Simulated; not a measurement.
KGaCl4: gradients before and after relaxing the atoms

Start: a refined structure from the COD.

Space group P2_1/c (No. 14); a = 7.2230, b = 10.4377, c = 11.4585 Å, β = 125.71°.

```csv
site,Wyckoff,site symmetry,x,y,z
K,4e,1,0.0064,0.6957,0.1980
Ga,4e,1,0.5717,0.4476,0.3154
Cl9,4e,1,0.2057,0.0799,0.6713
Cl13,4e,1,0.7326,0.2808,0.4513
Cl17,4e,1,0.2896,0.9644,0.3088
Cl21,4e,1,0.3723,0.3786,0.5645
```

One atom of each set is listed.

Level of theory: DFT, PBE, plane waves and PAW, scalar-relativistic, 420 eV cutoff, Γ-centred 5×3×3 k-points, Fermi–Dirac smearing 0.02 eV.

The largest force at the start is 0.56 eV/Å. Relaxing the ions at fixed cell moves them by 0.153 Å at most (atom 18, Cl) and 0.118 Å rms.

| site | moved (Å) | first shell before | first shell after | V_zz before (10²¹ V/m²) | η before |
| --- | --- | --- | --- | --- | --- |
| K | 0.142 | 9 Cl at 3.20–3.76 Å | 9 Cl at 3.18–3.86 Å | -0.67 | 0.67 |
| Ga | 0.099 | 4 Cl at 2.17 Å | 4 Cl at 2.19–2.21 Å | -1.07 | 0.47 |
| Cl9 | 0.040 | 1 Ga at 2.17 Å | 1 Ga at 2.20 Å | 17.05 | 0.00 |
| Cl13 | 0.109 | 1 Ga at 2.17 Å | 1 Ga at 2.20 Å | 17.46 | 0.12 |
| Cl17 | 0.153 | 1 Ga at 2.17 Å | 1 Ga at 2.21 Å | 17.13 | 0.12 |
| Cl21 | 0.130 | 1 Ga at 2.17 Å | 1 Ga at 2.19 Å | 18.32 | 0.10 |

**Question.** How do the gradients change?

**Answer.** 

```tsv
site	V_zz after	η after	change of V_zz
K	-0.65	0.67	+0.02
Ga	-1.11	0.88	-0.04
Cl9	18.10	0.02	+1.05
Cl13	18.16	0.14	+0.70
Cl17	18.00	0.12	+0.87
Cl21	18.89	0.12	+0.57
```

The largest change of V_zz is on Cl9, from 17.05 to 18.10. In per cent, |V_zz| changes by -2 on K, +4 on Ga, +3 to +6 on Cl (all sites that start above 0.5). Where |V_zz| stays above 0.1, η moves most on Ga, from 0.47 to 0.88.

Time and hardware: of two timed runs behind this (inputs of 24 atoms), the shorter took 21 s of wall time and the longer 84 s, on 4 threads of Intel Xeon Platinum 8559C (Emerald Rapids). Launch command: `dft run input.yaml --threads 4 --pin off --max-ram 8192MiB --backend cpu --events-out ev --progress --plain --runs-dir out`. The hosts were shared with other jobs. The program was a development build.
